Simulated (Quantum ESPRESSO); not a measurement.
# AlAs (F-43m) in Quantum ESPRESSO: a series of runs, part 2 of 2

Quantum ESPRESSO 7.5. Earlier steps stand in the parts before.

### Step 3. Dielectric tensor, AM05

pw.in reads:

```
&CONTROL
  calculation = 'scf'
  prefix = 'pwscf'
  outdir = './tmp'
  pseudo_dir = './pseudo'
  tprnfor = .true.
  tstress = .true.
  disk_io = 'low'
/
&SYSTEM
  ibrav = 0
  nat = 2
  ntyp = 2
  ecutwfc = 84
  nbnd = 15
  input_dft = 'XC-000I-000I-120L-135L-000I-000I'
  occupations = 'smearing'
  smearing = 'fd'
  degauss = 0.00367493
/
&ELECTRONS
  conv_thr = 4d-10
  electron_maxstep = 120
  mixing_beta = 0.5
/
ATOMIC_SPECIES
As    74.9216 As.upf
Al    26.9815 Al.upf
CELL_PARAMETERS angstrom
   0.0000000000    2.8304000000    2.8304000000
   2.8304000000    0.0000000000    2.8304000000
   2.8304000000    2.8304000000    0.0000000000
ATOMIC_POSITIONS crystal
As     0.7500000000    0.7500000000    0.7500000000
Al     0.0000000000    0.0000000000    0.0000000000
K_POINTS automatic
6 6 6 1 1 1
```

scf2.in reads:

```
&CONTROL
  calculation = 'scf'
  prefix = 'pwscf'
  outdir = './tmp'
  pseudo_dir = './pseudo'
  tprnfor = .true.
  tstress = .true.
  disk_io = 'low'
/
&SYSTEM
  ibrav = 0
  nat = 2
  ntyp = 2
  ecutwfc = 84
  nbnd = 15
  input_dft = 'XC-000I-000I-120L-135L-000I-000I'
  occupations = 'fixed'
/
&ELECTRONS
  conv_thr = 1d-13
  electron_maxstep = 120
  mixing_beta = 0.5
  startingpot = 'file'
  startingwfc = 'file'
/
ATOMIC_SPECIES
As    74.9216 As.upf
Al    26.9815 Al.upf
CELL_PARAMETERS angstrom
   0.0000000000    2.8304000000    2.8304000000
   2.8304000000    0.0000000000    2.8304000000
   2.8304000000    2.8304000000    0.0000000000
ATOMIC_POSITIONS crystal
As     0.7500000000    0.7500000000    0.7500000000
Al     0.0000000000    0.0000000000    0.0000000000
K_POINTS automatic
6 6 6 1 1 1
```

ph.in reads:

```
dielectric of AlAs
&INPUTPH
  prefix = 'pwscf'
  outdir = './tmp'
  tr2_ph = 1d-18
  fildyn = 'dyn'
  niter_ph = 90
  alpha_mix(1) = 0.7
  epsil = .true.
  trans = .false.
  zeu = .true.
/
0.0000000000 0.0000000000 0.0000000000
```

Potentials or basis: PseudoDojo 0.4.1 SR PBE standard.

Command:

```
$ OMP_NUM_THREADS=1 pw.x -in pw.in > pw.out
$ OMP_NUM_THREADS=1 pw.x -in scf2.in > scf2.out
$ OMP_NUM_THREADS=1 ph.x -in ph.in > ph.out
```

pw.out:

```text
This program is part of the open-source Quantum ESPRESSO suite
     for quantum simulation of materials; please cite
         "P. Giannozzi et al., J. Phys.:Condens. Matter 21 395502 (2009);
         "P. Giannozzi et al., J. Phys.:Condens. Matter 29 465901 (2017);
         "P. Giannozzi et al., J. Chem. Phys. 152 154105 (2020);
     in publications or presentations arising from this work. More details at

     IMPORTANT: XC functional enforced from input :
     Exchange-correlation= XC-000I-000I-120L-135L-000I-000I
                           (   0   0 120 135   0   0   0)
     Any further DFT definition will be discarded
     Please, verify this is what you really want

     Message from routine setup:
     using ibrav=0 with symmetry is DISCOURAGED, use correct ibrav instead

     G-vector sticks info
     --------------------
     sticks:   dense  smooth     PW     G-vecs:    dense   smooth      PW
     Sum        1333    1333    385                31879    31879    5065

     Using Slab Decomposition
[... 264 lines left out ...]

   -27.7840 -27.7823 -27.7821 -27.7723 -27.7714  -3.8249   1.6063   3.8364
     4.5098   9.1045  10.4250  12.9361  14.8022  16.7382  17.8291

          k =-0.4125 0.0589 0.0589 (  3992 PWs)   bands (ev):
[... 51 lines left out ...]
   -27.7833 -27.7828 -27.7825 -27.7719 -27.7718  -3.8809   1.1128   4.1564
     5.3388   9.5018  11.2044  12.0196  14.5905  15.8387  16.2774

     the Fermi energy is     7.2337 ev

!    total energy              =    -216.12425194 Ry
     estimated scf accuracy    <          3.4E-10 Ry
     smearing contrib. (-TS)   =      -0.00000000 Ry
     internal energy E=F+TS    =    -216.12425194 Ry

     The total energy is F=E-TS. E is the sum of the following terms:
     one-electron contribution =    -134.90429462 Ry
     hartree contribution      =      74.76428501 Ry
     xc contribution           =     -48.94551629 Ry
     ewald contribution        =    -107.03872604 Ry

     convergence has been achieved in   9 iterations

     Forces acting on atoms (cartesian axes, Ry/au):

     atom    1 type  1   force =    -0.00000000    0.00000000   -0.00000000
     atom    2 type  2   force =     0.00000000   -0.00000000    0.00000000

     Total force =     0.000000     Total SCF correction =     0.000000

     Computing stress (Cartesian axis) and pressure

          total   stress  (Ry/bohr**3)                   (kbar)     P=        7.62
   0.00005178   0.00000000   0.00000000            7.62        0.00        0.00
   0.00000000   0.00005178  -0.00000000            0.00        7.62       -0.00
  -0.00000000  -0.00000000   0.00005178           -0.00       -0.00        7.62

=------------------------------------------------------------------------------=
   JOB DONE.
=------------------------------------------------------------------------------=
```

Wall time 14 min (1 thread of Intel Xeon at 2.50GHz (Skylake/Cascade Lake), shared host); peak memory 0.09 GiB.

What came out:

| Item | Value |
| --- | --- |
| Free energy | -2940.5202 eV |
| Pressure | 0.8 GPa |
| Electronic dielectric tensor (diagonal) | 9.35 |
| Born charges (mean of the diagonal) | As -2.12; Al +2.12 e |

Levels at points of the mesh, in eV from the valence-band top:
| k point | band 6 | band 7 | band 8 | band 9 | band 10 | band 11 | band 12 | band 13 |
| --- | --- | --- | --- | --- | --- | --- | --- | --- |
| (0.08, 0.08, 0.08) | -11.75 | -0.71 | 0.00 | 0.00 | 2.60 | 4.48 | 4.50 | 4.50 |

Electronic dielectric tensor:
```
9.35 0.00 0.00
0.00 9.35 0.00
0.00 0.00 9.35
```

Born effective charge tensors (e):
atom 1, As
```
-2.12  0.00  0.00
 0.00 -2.12  0.00
 0.00  0.00 -2.12
```
atom 2, Al
```
2.12 0.00 0.00
0.00 2.12 0.00
0.00 0.00 2.12
```

Caveat: the potentials were made for another functional, which shifts forces and pressure.

### Step 4. Against experiment

Step 2. A measured high-frequency dielectric constant of AlAs is 8.16 (a printed reference work, textbook); the calculated 8.72 misses it by +6.9 %.

Step 3. Against the measured high-frequency dielectric constant of AlAs, 8.16 (a printed reference work, textbook), the calculated 9.35 is off by +14.6 %.
